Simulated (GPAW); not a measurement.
# As (R-3m) in GPAW: settings compared

One crystal, As, is run at these levels: revTPSS, LDA; tasks: relaxation of cell and atoms.

Program: GPAW 26.7.0. These are calculated values, not measurements. Logs are shortened: lines on timing, memory, paths and dates and some standing lists are left out, and cuts for length are marked. The log counts tension as positive stress, the text compression.

## (1) The crystal as given

It takes space group R-3m (No. 166, trigonal). The conventional cell has a = 3.762 Å, b = 3.762 Å, c = 10.542 Å, α = 90.00°, β = 90.00°, γ = 120.00°. As (site symmetry 3m) has 3 As at 2.51 Å as nearest neighbours.

## (2) Relaxation of cell and atoms, revTPSS, target pressure 2 GPa, at which the enthalpy is minimised

Contents of run.py:

```python
from ase.filters import FrechetCellFilter
from ase.io import read, write
from ase.optimize import BFGS
from ase.units import GPa
from gpaw import GPAW, PW

atoms = read('POSCAR')

calc = GPAW(mode=PW(600),
            xc='MGGA_X_REVTPSS+MGGA_C_REVTPSS',
            kpts={'size': (6, 6, 6), 'gamma': True},
            occupations={'name': 'fermi-dirac', 'width': 0.05},
            nbands=13,
            convergence={'density': 1e-06, 'energy': 1e-06, 'eigenstates': 1e-10},
            eigensolver='davidson',
            maxiter=150,
            txt='gpaw.txt')
atoms.calc = calc
opt = BFGS(FrechetCellFilter(atoms, scalar_pressure=2 * GPa), trajectory='relax.traj', logfile='-')
done = opt.run(fmax=0.02, steps=40)
calc.write('gs.gpw')
write('result.traj', atoms)
print('Converged:', done)
print('Cell:', atoms.cell.cellpar().round(4))
print('Volume:', round(atoms.get_volume(), 4))
print(atoms.get_scaled_positions().round(5))
```

Contents of POSCAR:

```
As
1.0
    1.8807968987      1.0858785957      3.5140619945
   -1.8807968987      1.0858785957      3.5140619945
    0.0000000000     -2.1717571915      3.5140619945
As
2
Direct
    0.2260000000      0.2260000000      0.2260000000
    0.7740000000      0.7740000000      0.7740000000
```

Potentials or basis: GPAW PAW data sets (gpaw-data 1.2.1), pw.

Command:

```
$ OMP_NUM_THREADS=1 python run.py
```

gpaw.txt:

```text
__  _  _
 | _ |_)|_||  |
 |__||  | ||/\| - 26.7.0

Input parameters:
  mode=PW(ecut=600.0),
  convergence={'density': 1e-06, 'energy': 1e-06, 'eigenstates': 1e-10},
  eigensolver=Davidson(niter=2),
  kpts=MonkhorstPack(size=(6, 6, 6), gamma=True),
  maxiter=150,
  nbands=13,
  occupations=Occupations(name='fermi-dirac', width=0.05),
  xc=XC(name='MGGA_X_REVTPSS+MGGA_C_REVTPSS')

Diagonalizing LCAO Hamiltonian
Converting LCAO to pw mode

       As

       As

Atoms  # Å, Bohr magnetons
|   | symbol |         x |         y |        z |    initial magnetic moments |
|---|--------|-----------|-----------|----------|-----------------------------|
| 0 |     As | -0.000000 | -0.000000 | 2.382534 | ( 0.0000,  0.0000,  0.0000) |
| 1 |     As |  0.000000 | -0.000000 | 8.159652 | ( 0.0000,  0.0000,  0.0000) |
[... 125 lines left out ...]
convergence criteria:
- Maximum integral of absolute [dens]ity change: 1e-06 electrons / valence electron
- Maximum [total energy] change in last 3 cyles: 1e-06 eV / valence electron
- Maximum integral of absolute [eigenst]ate change: 1e-10 eV^2 / valence electron
maximum number of iterations: 150

SCF iterations
|iter     | |      energy | eigst |  dens |
|---------|-|-------------|-------|-------|
|iter:   1| |   87.031057 | +2.51 |       |
|iter:   2| |    6.688125 | -0.03 | -0.86 |
|iter:   3| |    6.416043 | -2.26 | -1.17 |
|iter:   4| |    6.402874 | -3.52 | -1.21 |
|iter:   5| |    6.391241 | -3.58 | -1.37 |
|iter:   6| |    6.385626 | -3.62 | -1.69 |
|iter:   7| |    6.386229 | -4.99 | -2.23 |
|iter:   8| |    6.386872 | -4.92 | -2.34 |
|iter:   9| |    6.386850 | -6.48 | -2.52 |
|iter:  10| |    6.386860 | -6.07 | -2.55 |
|iter:  11| |    6.386849 | -6.93 | -2.64 |
|iter:  12| |    6.386808 | -5.72 | -2.67 |
|iter:  13| |    6.386771 | -5.83 | -2.97 |
|iter:  14| |    6.386770 | -7.48 | -4.18 |
|iter:  15| |    6.386770c| -8.46 | -4.64 |
|iter:  16| |    6.386770c| -9.68 | -5.40 |
|iter:  17| |    6.386770c|-10.77c| -5.98 |
|iter:  18| |    6.386770c|-12.05c| -6.82c|
[... 407 lines left out ...]
SCF iterations
|iter     | |      energy | eigst |  dens |
|---------|-|-------------|-------|-------|
|iter:   1| |  710.006519 |       |       |
|iter:   2| |    6.644145 | +1.34 | -1.11 |
|iter:   3| |    6.462841 | +0.68 | -1.32 |
|iter:   4| |    6.431149 | -0.06 | -1.35 |
|iter:   5| |    6.442692 | -0.53 | -1.68 |
|iter:   6| |    6.440030 | -1.39 | -2.27 |
|iter:   7| |    6.438938 | -3.14 | -2.34 |
|iter:   8| |    6.409167 | -4.11 | -2.60 |
|iter:   9| |    6.441759 | -4.93 | -2.69 |
|iter:  10| |    6.441006 | -5.05 | -2.75 |
[... 111 further cycles ...]
|iter: 122| |    6.387963 | -6.30 | -3.30 |
|iter: 123| |    6.388020 | -6.55 | -3.02 |
|iter: 124| |    6.387938 | -6.21 | -2.91 |
|iter: 125| |    6.387960 | -7.32 | -3.12 |
|iter: 126| |    6.387906 | -6.14 | -3.04 |
|iter: 127| |    6.387892 | -6.47 | -3.43 |
|iter: 128| |    6.387892 | -8.34 | -4.21 |
|iter: 129| |    6.387892c| -8.96 | -4.57 |
|iter: 130| |    6.387892c|-10.67c| -5.56 |
|iter: 131| |    6.387892c|-11.62c| -6.07c|
[... 188 lines left out ...]
convergence criteria:
- Maximum integral of absolute [dens]ity change: 1e-06 electrons / valence electron
- Maximum [total energy] change in last 3 cyles: 1e-06 eV / valence electron
- Maximum integral of absolute [eigenst]ate change: 1e-10 eV^2 / valence electron
maximum number of iterations: 150

SCF iterations
|iter     | |      energy | eigst |  dens |
|---------|-|-------------|-------|-------|
|iter:   1| |12229.794787 |       |       |
|iter:   2| |    6.445943 | +1.04 | -1.26 |
|iter:   3| |    6.510770 | +0.46 | -1.75 |
|iter:   4| |    6.451756 | -0.28 | -1.84 |
|iter:   5| |    6.444596 | -1.43 | -2.34 |
|iter:   6| |    6.444807 | -2.18 | -2.61 |
|iter:   7| |    6.444806 | -3.51 | -2.81 |
|iter:   8| |    6.426012 | -3.75 | -3.34 |
|iter:   9| |    6.390231 | -3.21 | -3.24 |
|iter:  10| |    6.390394 | -6.06 | -2.86 |
|iter:  11| |    6.390330 | -6.49 | -2.84 |
|iter:  12| |    6.390268 | -6.27 | -2.93 |
|iter:  13| |    6.390232 | -6.34 | -3.11 |
|iter:  14| |    6.390226 | -7.31 | -3.43 |
|iter:  15| |    6.390223c| -7.71 | -3.60 |
|iter:  16| |    6.390222c| -8.24 | -3.77 |
|iter:  17| |    6.390222c| -8.21 | -3.91 |
|iter:  18| |    6.390222c| -8.23 | -4.18 |
|iter:  19| |    6.390222c| -9.24 | -4.90 |
|iter:  20| |    6.390222c|-10.78c| -6.19c|
[... 621 lines left out ...]
SCF iterations
|iter     | |      energy | eigst |  dens |
|---------|-|-------------|-------|-------|
|iter:   1| |   -9.610068 |       |       |
|iter:   2| |    6.408800 | +0.77 | -1.00 |
|iter:   3| |    6.201940 | +0.05 | -2.01 |
|iter:   4| |    6.449744 | -1.78 | -2.11 |
|iter:   5| |    6.449882 | -3.22 | -2.25 |
|iter:   6| |    6.447516 | -3.96 | -2.59 |
|iter:   7| |    6.426151 | -4.63 | -2.94 |
|iter:   8| |    6.449241 | -4.13 | -3.07 |
|iter:   9| |    6.450475 | -4.24 | -3.12 |
|iter:  10| |    6.448134 | -4.11 | -3.22 |
[... 58 further cycles ...]
|iter:  69| |    6.395175 | -6.31 | -3.33 |
|iter:  70| |    6.395143 | -7.11 | -3.03 |
|iter:  71| |    6.395130 | -7.32 | -3.09 |
|iter:  72| |    6.395110 | -6.51 | -3.17 |
|iter:  73| |    6.395109 | -8.73 | -3.52 |
|iter:  74| |    6.395105c| -7.07 | -3.50 |
|iter:  75| |    6.395104c| -7.56 | -3.98 |
|iter:  76| |    6.395104c| -9.29 | -5.22 |
|iter:  77| |    6.395104c|-10.38c| -5.52 |
|iter:  78| |    6.395104c|-11.52c| -6.50c|
[... 54 lines left out ...]
       As

       As

Atoms  # Å, Bohr magnetons
|   | symbol |        x |         y |        z |    initial magnetic moments |
|---|--------|----------|-----------|----------|-----------------------------|
| 0 |     As | 0.000000 | -0.000000 | 2.329734 | ( 0.0000,  0.0000,  0.0000) |
| 1 |     As | 0.000000 | -0.000000 | 7.846905 | ( 0.0000,  0.0000,  0.0000) |

Unit cell  # Å
| periodic |         x |         y |        z |  lengths |    angles |
|----------|-----------|-----------|----------|----------|-----------|
|      yes |  1.875186 |  1.082639 | 3.392213 | 4.024368 | 55.544451 |
|      yes | -1.875186 |  1.082639 | 3.392213 | 4.024368 | 55.544451 |
|      yes |  0.000000 | -2.165278 | 3.392213 | 4.024368 | 55.544451 |

Number of symmetries: 12
Symmetry operations  # r_c * U_cc + t_c -> r_c
|    | kind |            matrix            |
|----|------|------------------------------|
|  0 |  E   |  1, 0, 0,  0, 1, 0,  0, 0, 1 |
|  1 |  σ   |  1, 0, 0,  0, 0, 1,  0, 1, 0 |
|  2 |  σ   |  0, 1, 0,  1, 0, 0,  0, 0, 1 |
|  3 |  C3  |  0, 1, 0,  0, 0, 1,  1, 0, 0 |
|  4 |  C3  |  0, 0, 1,  1, 0, 0,  0, 1, 0 |
|  5 |  σ   |  0, 0, 1,  0, 1, 0,  1, 0, 0 |
|  6 |  C2  |  0, 0,-1,  0,-1, 0, -1, 0, 0 |
|  7 |  S6  |  0, 0,-1, -1, 0, 0,  0,-1, 0 |
[... 184 lines left out ...]
       As

       As

Atoms  # Å, Bohr magnetons
|   | symbol |        x |         y |        z |    initial magnetic moments |
|---|--------|----------|-----------|----------|-----------------------------|
| 0 |     As | 0.000000 | -0.000000 | 2.324115 | ( 0.0000,  0.0000,  0.0000) |
| 1 |     As | 0.000000 | -0.000000 | 7.829991 | ( 0.0000,  0.0000,  0.0000) |

Unit cell  # Å
| periodic |         x |         y |        z |  lengths |    angles |
|----------|-----------|-----------|----------|----------|-----------|
|      yes |  1.879423 |  1.085085 | 3.384702 | 4.020678 | 55.736415 |
|      yes | -1.879423 |  1.085085 | 3.384702 | 4.020678 | 55.736415 |
|      yes |  0.000000 | -2.170171 | 3.384702 | 4.020678 | 55.736415 |

Number of symmetries: 12
Symmetry operations  # r_c * U_cc + t_c -> r_c
|    | kind |            matrix            |
|----|------|------------------------------|
|  0 |  E   |  1, 0, 0,  0, 1, 0,  0, 0, 1 |
|  1 |  σ   |  1, 0, 0,  0, 0, 1,  0, 1, 0 |
|  2 |  σ   |  0, 1, 0,  1, 0, 0,  0, 0, 1 |
|  3 |  C3  |  0, 1, 0,  0, 0, 1,  1, 0, 0 |
|  4 |  C3  |  0, 0, 1,  1, 0, 0,  0, 1, 0 |
|  5 |  σ   |  0, 0, 1,  0, 1, 0,  1, 0, 0 |
|  6 |  C2  |  0, 0,-1,  0,-1, 0, -1, 0, 0 |
|  7 |  S6  |  0, 0,-1, -1, 0, 0,  0,-1, 0 |
[... 168 lines left out ...]
Stress tensor  # eV/Ang^3
|         x |         y |         z |
|-----------|-----------|-----------|
| -0.014153 | -0.000000 |  0.000000 |
| -0.000000 | -0.014153 | -0.000000 |
|  0.000000 | -0.000000 | -0.013730 |

Forces  # eV/Ang
|       x |        y |        z |
|---------|----------|----------|
| 0.00000 | -0.00000 |  0.05129 |  # As   0
| 0.00000 |  0.00000 | -0.05129 |  # As   1

Interpolating wave functions to new cell

       As

       As

Atoms  # Å, Bohr magnetons
|   | symbol |        x |         y |        z |    initial magnetic moments |
|---|--------|----------|-----------|----------|-----------------------------|
| 0 |     As | 0.000000 | -0.000000 | 2.323859 | ( 0.0000,  0.0000,  0.0000) |
| 1 |     As | 0.000000 | -0.000000 | 7.821505 | ( 0.0000,  0.0000,  0.0000) |

Unit cell  # Å
| periodic |         x |         y |        z |  lengths |    angles |
|----------|-----------|-----------|----------|----------|-----------|
|      yes |  1.881020 |  1.086007 | 3.381788 | 4.019221 | 55.809884 |
|      yes | -1.881020 |  1.086007 | 3.381788 | 4.019221 | 55.809884 |
|      yes |  0.000000 | -2.172015 | 3.381788 | 4.019221 | 55.809884 |

Number of symmetries: 12
Symmetry operations  # r_c * U_cc + t_c -> r_c
|    | kind |            matrix            |
|----|------|------------------------------|
|  0 |  E   |  1, 0, 0,  0, 1, 0,  0, 0, 1 |
|  1 |  σ   |  1, 0, 0,  0, 0, 1,  0, 1, 0 |
|  2 |  σ   |  0, 1, 0,  1, 0, 0,  0, 0, 1 |
|  3 |  C3  |  0, 1, 0,  0, 0, 1,  1, 0, 0 |
|  4 |  C3  |  0, 0, 1,  1, 0, 0,  0, 1, 0 |
|  5 |  σ   |  0, 0, 1,  0, 1, 0,  1, 0, 0 |
|  6 |  C2  |  0, 0,-1,  0,-1, 0, -1, 0, 0 |
|  7 |  S6  |  0, 0,-1, -1, 0, 0,  0,-1, 0 |
[... 170 lines left out ...]
Stress tensor  # eV/Ang^3
|         x |         y |         z |
|-----------|-----------|-----------|
| -0.012816 | -0.000000 |  0.000000 |
| -0.000000 | -0.012816 | -0.000000 |
|  0.000000 | -0.000000 | -0.012979 |

Forces  # eV/Ang
|       x |        y |        z |
|---------|----------|----------|
| 0.00000 | -0.00000 |  0.01875 |  # As   0
| 0.00000 |  0.00000 | -0.01875 |  # As   1

# Writing to gs.gpw (mode='')
```

Run time: 22 min. Hardware: 1 thread of Arm Neoverse V1, shared host; peak memory 0.47 GiB.

What came out:

| Property | Result |
| --- | --- |
| Free energy | 6.3899 eV |
| Relaxed volume | 20.72 Å³/atom |
| Relaxed cell | a = 4.019 Å, b = 4.019 Å, c = 4.019 Å, α = 55.81°, β = 55.81°, γ = 55.81° |
| Space group after relaxing (to 0.05 Å) | R-3m (No. 166) |
| Energy change on relaxing (the enthalpy is what falls) | +2.1 meV/atom |
| Ionic steps | 10 |
| Pressure after relaxing | 2.1 GPa |
| Largest force after relaxing | 0.019 eV/Å |
| Band gap on the k mesh | none (metal or under the smearing width) |

Forces on the atoms (eV/Å):
```
As   0.000  0.000  0.019
As   0.000  0.000 -0.019
```

The path:
| step | energy change (eV) | largest force (eV/Å) | pressure (GPa) | volume (Å³) |
| --- | --- | --- | --- | --- |
| 1 | 0.0000 | 0.2636 | 1.07 | 43.06 |
| 2 | -0.0011 | 0.2118 | 1.09 | 42.95 |
| 3 | 0.0011 | 0.0419 | 1.40 | 42.12 |
| 4 | 0.0035 | 0.0606 | 1.61 | 41.85 |
| 5 | 0.0078 | 0.0581 | 2.09 | 41.40 |
| 6 | 0.0087 | 0.0336 | 2.31 | 41.28 |
| 7 | 0.0083 | 0.0252 | 2.54 | 41.23 |
| 8 | 0.0065 | 0.0549 | 2.47 | 41.32 |
| 9 | 0.0049 | 0.0513 | 2.24 | 41.42 |
| 10 | 0.0043 | 0.0187 | 2.06 | 41.45 |

Final structure:
```
As
1.0
     1.88102    1.08601    3.38179
    -1.88102    1.08601    3.38179
     0.00000   -2.17201    3.38179
As
2
Cartesian
  0.0000 0.0000 2.3239
  0.0000 0.0000 7.8215
```

Caveat: the real-space grid changes only in steps as the cell moves; the PAW data sets were made with another functional, which shifts forces and pressure a little.

(Continued in part 2 of 2.)
